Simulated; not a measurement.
## H4BrN, relaxation

The command:

```bash
dft run input.yaml --threads 2 --pin off --max-ram 2560MiB --backend cpu --events-out ev --progress --plain --runs-dir out
```

input.yaml:

```yaml
crystal:
  lattice:
    - [4.012149, 0.0, 0.0]
    - [0.0, 4.012149, 0.0]
    - [0.0, 0.0, 4.012149]
  atoms:
    - { symbol: "N", position: [0.0, 0.0, 0.0] }
    - { symbol: Br, position: [0.5, 0.5, 0.5] }
    - { symbol: H, position: [0.148, 0.148, 0.148] }
    - { symbol: H, position: [0.148, 0.852, 0.852] }
    - { symbol: H, position: [0.852, 0.852, 0.148] }
    - { symbol: H, position: [0.852, 0.148, 0.852] }
  symmetry: { tolerance: 0.0003 }
kpoints:
  mp_grid: { grid: [6, 6, 6], shift: [0, 0, 0] }
magnetization:
  spin_polarized: false
scf:
  occupations: { method: cold, width: 0.0247 }
  lower_state_search: "off"
hamiltonian:
  pseudopotentials: { kind: paw }
  xc: pbe
basis:
  ecutwfc: 420
  fft_grid_basis: typed
relax:
  max_steps: 60
  cell: { p_target: 0.0 }
output:
  forces: true
  stress: true
  eigenvalues: true
  bader: true
  populations: true
  elf: true
  write_potential: true
  volumetric_format: npy
  dos:
    e_range: [-12, 8]
    de: 0.05
    projected: { site_lists: { Br: [Br], H: [H], "N": ["N"] } }
  write_density: true
checkpoint:
  read: saved_state
```

Origin of the cell: a database entry, scaled a little.

The saved state is a converged single point of the same cell.

Steps («new basis» is an SCF on plane waves selected anew at the same cell):

```tsv
step	ΔF (meV/atom)	max force component (eV/Å)	P (GPa)	volume (Å³)	SCF iterations	step was
1	0.0	0.278	2.66	64.58	4	accepted
2	-2.1	0.081	0.31	67.86	5	accepted
3	-2.4	0.018	0.05	67.57	5	accepted
4	-2.5	0.000	0.00	67.41	5	accepted
5	-3.6	0.002	0.10	67.41	6	new basis
6	-3.5	0.001	0.00	67.74	6	accepted
7	-3.7	0.001	0.01	67.74	5	new basis
```

Step 1, with forces in eV/Å:

```xyz
6
Lattice="4.012 0.000 0.000 0.000 4.012 0.000 0.000 0.000 4.012" Properties=species:S:1:pos:R:3:forces:R:3 pbc="T T T" step=1
N     0.000    0.000    0.000    0.000    0.000    0.000
Br    2.006    2.006    2.006    0.000    0.000    0.000
H     0.594    0.594    0.594    0.278    0.278    0.278
H     0.594    3.418    3.418    0.278   -0.278   -0.278
H     3.418    3.418    0.594   -0.278   -0.278    0.278
H     3.418    0.594    3.418   -0.278    0.278   -0.278
```

Step 2, with forces in eV/Å:

```xyz
6
Lattice="4.079 0.000 0.000 0.000 4.079 0.000 0.000 0.000 4.079" Properties=species:S:1:pos:R:3:forces:R:3 pbc="T T T" step=2
N     0.000    0.000    0.000    0.000    0.000    0.000
Br    2.039    2.039    2.039    0.000    0.000    0.000
H     0.599    0.599    0.599    0.081    0.081    0.081
H     0.599    3.480    3.480    0.081   -0.081   -0.081
H     3.480    3.480    0.599   -0.081   -0.081    0.081
H     3.480    0.599    3.480   -0.081    0.081   -0.081
```

Step 3, with forces in eV/Å:

```xyz
6
Lattice="4.073 0.000 0.000 0.000 4.073 0.000 0.000 0.000 4.073" Properties=species:S:1:pos:R:3:forces:R:3 pbc="T T T" step=3
N     0.000    0.000    0.000    0.000    0.000    0.000
Br    2.037    2.037    2.037    0.000    0.000    0.000
H     0.601    0.601    0.601    0.018    0.018    0.018
H     0.601    3.472    3.472    0.018   -0.018   -0.018
H     3.472    3.472    0.601   -0.018   -0.018    0.018
H     3.472    0.601    3.472   -0.018    0.018   -0.018
```

Step 7, with forces in eV/Å:

```xyz
6
Lattice="4.076 0.000 0.000 0.000 4.076 0.000 0.000 0.000 4.076" Properties=species:S:1:pos:R:3:forces:R:3 pbc="T T T" step=7
N     0.000    0.000    0.000    0.000    0.000    0.000
Br    2.038    2.038    2.038    0.000    0.000    0.000
H     0.601    0.601    0.601   -0.001   -0.001   -0.001
H     0.601    3.475    3.475   -0.001    0.001    0.001
H     3.475    3.475    0.601    0.001    0.001   -0.001
H     3.475    0.601    3.475    0.001   -0.001    0.001
```

| Property | Result |
| --- | --- |
| Free energy lowered by | 3.7 meV/atom |
| Volume change | 4.88 % |
| Final pressure | 0.01 GPa |
| Relaxation steps listed | 7 |
| Formation energy (elements under the same functional, gases as molecules, uncorrected) | -0.530 eV/atom |
| Gap on the mesh | 3.98 eV |

Caveats: the relaxation held the start's symmetry, so the end may be a saddle point.

The run took 37 s on 2 threads of Arm Neoverse V2 (shared host), peak memory 0.33 GiB, from a saved density.
